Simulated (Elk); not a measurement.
MgSe in Elk: the effect of functional

MgSe:

```
CELL_PARAMETERS angstrom
4.22147 0.00000 0.00000
-2.11073 3.65590 0.00000
0.00000 0.00000 6.81672
ATOMIC_POSITIONS crystal
Se 0.33333 0.66667 0.37669
Se 0.66667 0.33333 0.87669
Mg 0.33333 0.66667 0.99831
Mg 0.66667 0.33333 0.49831
```

The cell comes from a database or a generator and needn't be the stable form of this composition.

Alike in all runs:

* Program: Elk 11.2.3 (patched build)
* Task: band structure
* Potentials or basis: APW+lo
* rgkmax: 8
* k mesh: 7 × 7 × 4
* Occupations: fermi-dirac, width 0.05 eV
* Spin: no spin polarisation

```tsv
functional	gap on the mesh (eV)
LDA	2.40
PBEsol	2.52
TB-mBJ	?
```

Q: What does the run with functional TB-mBJ give?

A: gap on the mesh 4.12 eV.

Caveats: this is a model potential without an energy functional, so only levels have meaning (some runs).

Runs at the PBE level aren't shown here.

Wall time of the runs with 4 atoms in the input: LDA band structure, 52 s; PBEsol band structure, 66 s; TB-mBJ band structure, 5.4 min. They ran on 4 threads of AMD EPYC 7R13 (Zen 3). This isn't a like-for-like benchmark. The hosts were shared with other jobs, which can slow a run.
